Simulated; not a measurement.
## BaS₃: ab initio molecular dynamics

Theory: DFT PBE, scalar-relativistic, plane waves, PAW. Settings: plane waves to 420 eV, k-mesh 2×2×2 (shifted by 0.5, 0.5, 0.5 steps), Fermi–Dirac smearing 0.22 eV. The mesh is coarse. No spin polarisation.

16 atoms, starting at 1.10 times the perfect crystal's volume (space group P-42_1m, the cell as given, not relaxed at this level); Langevin thermostat at 2600 K (friction 0.02 fs⁻¹), fixed cell; 40 steps of 6 fs. The run is short and not equilibrated. The time step is on the long side.

First frame:

```yaml
crystal:
  lattice:
    - [0.00000, 7.17636, -4.35210]
    - [0.00000, -7.17636, -4.35210]
    - [-7.17636, 0.00000, 4.35210]
  atoms:
    - { symbol: Ba, position: [0.50000, 0.00000, 0.50000] }
    - { symbol: Ba, position: [0.00000, 0.50000, 0.50000] }
    - { symbol: Ba, position: [0.50000, 0.50000, 0.00000] }
    - { symbol: Ba, position: [0.00000, 0.00000, 0.00000] }
    - { symbol: S, position: [0.33453, 0.51241, 0.32212] }
    - { symbol: S, position: [0.83453, 0.01241, 0.32212] }
    - { symbol: S, position: [0.98759, 0.66547, 0.17788] }
    - { symbol: S, position: [0.48759, 0.16547, 0.17788] }
    - { symbol: S, position: [0.14425, 0.14425, 0.50000] }
    - { symbol: S, position: [0.64425, 0.64425, 0.50000] }
    - { symbol: S, position: [0.35575, 0.85575, 0.00000] }
    - { symbol: S, position: [0.85575, 0.35575, 0.00000] }
    - { symbol: S, position: [0.19029, 0.01241, 0.67788] }
    - { symbol: S, position: [0.69029, 0.51241, 0.67788] }
    - { symbol: S, position: [0.48759, 0.80971, 0.82212] }
    - { symbol: S, position: [0.98759, 0.30971, 0.82212] }
```

```yaml
Mean_temperature_over_the_second_half: 2404 K
Mean_pressure_over_the_second_half_kinetic_part_included: 2.2 GPa
Mean_potential_energy_above_the_perfect_crystal_as_given_at_volume_ratio_1;_besides_heat_the_difference_comes_from_the_volume_10_%_larger_and_the_crystal's_own_forces_of_up_to_0.30_eV/Å_and_pressure_of_0.5_GPa;_its_own_run_had_another_smearing_without_effect_beside_its_gap: 305 meV/atom
Mean-square_drift_of_Ba_from_first_to_last_step_mean_shift_of_all_atoms_removed: 0.61 Å²
Mean-square_drift_of_S_from_first_to_last_step_mean_shift_of_all_atoms_removed: 0.48 Å²
```

Pair distribution functions g(r), second half of the run, up to half the cell's height:

```
r (Å) Ba-S  S-S
 1.75   0.0  0.0
 1.85   0.0  0.2
 1.95   0.0  0.7
 2.05   0.0  2.8
 2.15   0.0  1.7
 2.25   0.0  1.4
 2.35   0.0  1.0
 2.45   0.0  0.8
 2.55   0.0  0.8
 2.65   0.1  0.3
 2.75   0.8  0.3
 2.85   0.9  0.4
 2.95   1.4  0.5
 3.05   1.6  0.4
 3.15   2.2  0.4
 3.25   3.2  0.8
```

Along the run (potential energy from its first value; pressure with the kinetic part):

| t (fs) | T (K) | ΔE_pot (meV/atom) | P (GPa) |
| --- | --- | --- | --- |
| 0.0 | 2438 | 0.0 | -2.2 |
| 6.0 | 2321 | 8.2 | -2.1 |
| 12.0 | 1738 | 29.3 | -2.2 |
| 18.0 | 1827 | 52.3 | -1.8 |
| 24.0 | 1802 | 71.0 | -1.4 |
| 30.0 | 1601 | 93.0 | -1.0 |
| 36.0 | 1742 | 111.4 | -0.5 |
| 42.0 | 1585 | 124.5 | -0.3 |
| 48.0 | 1750 | 134.8 | 0.2 |
| 54.0 | 1903 | 133.4 | 0.7 |
| 60.0 | 1900 | 131.5 | 1.2 |
| 66.0 | 1693 | 142.0 | 1.8 |
| 72.0 | 1518 | 156.4 | 2.1 |
| 78.0 | 1687 | 149.8 | 2.1 |
| 84.0 | 1510 | 142.1 | 1.9 |
| 90.0 | 1796 | 155.1 | 2.2 |
| 96.0 | 1800 | 162.3 | 1.8 |
| 102.0 | 2499 | 131.5 | 0.7 |
| 108.0 | 2700 | 131.7 | -0.1 |
| 114.0 | 2540 | 161.1 | -0.5 |
| 120.0 | 2485 | 194.3 | -0.4 |
| 126.0 | 1854 | 219.4 | -0.4 |
| 132.0 | 1912 | 233.8 | -0.1 |
| 138.0 | 1978 | 235.4 | 0.1 |
| 144.0 | 1835 | 228.0 | 0.0 |
| 150.0 | 2254 | 217.2 | 0.3 |
| 156.0 | 2152 | 215.1 | 0.9 |
| 162.0 | 2521 | 230.7 | 1.9 |
| 168.0 | 3213 | 256.1 | 3.1 |
| 174.0 | 2567 | 285.8 | 3.5 |
| 180.0 | 2447 | 313.7 | 3.8 |
| 186.0 | 2272 | 319.2 | 3.5 |
| 192.0 | 2904 | 294.5 | 2.8 |
| 198.0 | 3078 | 282.1 | 2.2 |
| 204.0 | 3174 | 292.3 | 2.1 |
| 210.0 | 3014 | 310.1 | 2.5 |
| 216.0 | 2206 | 323.4 | 2.8 |
| 222.0 | 2363 | 338.7 | 3.7 |
| 228.0 | 2335 | 362.6 | 4.5 |
| 234.0 | 1985 | 373.1 | 5.0 |
| 240.0 | 1941 | 375.6 | 5.5 |

Cost: 1 run of about 4.8 core-minutes (earlier runs that led there not counted), on Intel Xeon 6975P-C (Granite Rapids) (shared hosts).